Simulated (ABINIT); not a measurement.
CaF2:

```
CELL_PARAMETERS angstrom
3.74957 0.00000 0.00000
0.00000 3.74957 0.00000
0.00000 0.00000 3.02289
ATOMIC_POSITIONS crystal
Ca 0.00000 0.00000 0.50000
F 0.50000 0.00000 0.00000
F 0.00000 0.50000 0.00000
```

The cell comes from a database or a generator and needn't be the stable form of this composition.

- Program: ABINIT 10.8.3 (patched build)
- Task: single point
- Functional: PBE
- Potentials or basis: JTH PAW PBE v2.0
- Cutoff: 626 eV
- k mesh: 7 × 7 × 9
- Occupations: fermi-dirac, width 0.05 eV
- Spin: no spin polarisation

On this cell: pressure -0.4 GPa; largest force under 0.003 eV/Å; band gap on the k mesh 5.21 eV, indirect (least direct gap 5.75 eV).

The same run follows on a disturbed copy (atoms moved at random, drawn with an rms of 0.05 Å):

```xyz
3
Lattice="3.7496 0.0000 0.0000 0.0000 3.7496 0.0000 0.0000 0.0000 3.0229" Properties=species:S:1:pos:R:3 pbc="T T T"
Ca   -0.0087    0.0254    1.5483
F     1.8654   -0.0399    0.0300
F     0.0448    1.8963    0.0009
```

Q: What does the disturbed cell give?

A: The energy moves by +4.4 meV/atom; pressure -0.4 GPa; largest force 0.302 eV/Å; band gap on the k mesh 5.21 eV, indirect (least direct gap 5.74 eV).

Forces on the atoms (eV/Å):
```
Ca   0.039 -0.052 -0.058
F    0.173  0.245  0.034
F   -0.212 -0.193  0.025
```

Stress tensor (GPa, compression positive):
```
-0.33  0.12  0.03
 0.12 -0.30  0.03
 0.03  0.03 -0.48
```

Caveats: an odd mesh through Γ misses points on the zone boundary, where band edges often lie.

Of two timed runs behind this (PBE single point; inputs of 3 atoms), the shorter needed 35 s of wall time and the longer 2.3 min, on one thread of Arm Neoverse V2. Launch command: `abinit run.abi > log 2>&1`. The hosts were shared with other jobs.
